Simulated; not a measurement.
# Calculated ¹⁷O NMR of the central transition for SeO2

Cell: an entry of the Crystallography Open Database (COD), atoms as given.

Space group Pmc2_1 (No. 26); a = 5.0722, b = 4.4704, c = 7.5309 Å.

```csv
site,Wyckoff,site symmetry,x,y,z
Se1,2b,m..,0.5000,0.2516,0.0000
Se3,2a,m..,0.0000,0.1219,0.3748
O5,4c,1,0.2470,0.1520,0.8410
O9,2b,m..,0.5000,0.6200,0.9610
O11,2a,m..,0.0000,0.7460,0.6720
```

One atom of each set is listed.

Computed with an electronic-structure code: DFT, PBE, plane waves and PAW, scalar-relativistic, 420 eV cutoff, Γ-centred 5×5×3 k-points, Fermi–Dirac smearing 0.02 eV.

¹⁷O has I = 5/2 and Q = -25.58 mb (Pyykkö 2018); at 9.4 T its Larmor frequency is ν₀ = 54.3 MHz. Only the quadrupole interaction is simulated: positions count from each site's isotropic chemical shift, and shift anisotropy, dipolar and J coupling are left out.

(1) Simulate the second-order pattern (static powder, Gaussian broadening 4 kHz) of site O5 (2 Se at 1.77–1.81 Å, angle 125°).

## Answers

(1) The calculation gives C_Q = -9.04 MHz and η = 0.82, so ν_Q = 1.36 MHz and the centre of gravity lies at -204 ppm (-11.1 kHz).

offset (kHz), height and a bar:
```
   -60.16          0 
   -57.78          2 
   -55.39         11 ###
   -53.01         26 ########
   -50.62         31 #########
   -48.24         32 ##########
   -45.85         33 ##########
   -43.47         34 ##########
   -41.09         35 ###########
   -38.70         36 ###########
   -36.32         37 ###########
   -33.93         39 ############
   -31.55         40 ############
   -29.16         42 #############
   -26.78         44 #############
   -24.39         46 ##############
   -22.01         49 ###############
   -19.62         51 ###############
   -17.24         55 ################
   -14.86         59 ##################
   -12.47         65 ###################
   -10.09         73 ######################
    -7.70         87 ##########################
    -5.32         98 #############################
    -2.93         93 ############################
    -0.55         89 ###########################
     1.84         94 ############################
     4.22        100 ##############################
     6.60         85 #########################
     8.99         58 #################
    11.37         40 ############
    13.76         35 ##########
    16.14         33 ##########
    18.53         31 #########
    20.91         29 #########
    23.30         28 ########
    25.68         23 #######
    28.07         10 ###
    30.45          1 
    32.83          0
```

At this cell the PBE pressure is 5 GPa, so with PBE the cell would grow if it were relaxed. The largest force is 1.6 eV/Å, so the atoms aren't at the calculated equilibrium and relaxing them would move these values.

The run took 18 s of wall time (18 s of CPU time) and 0.52 GiB at its peak, on 1 thread of Intel Xeon 6975P-C (Granite Rapids) (x86_64; 16 cores open to the job, memory cap 2.5 GiB, no GPU), a shared host with a load of 0.5 a core.
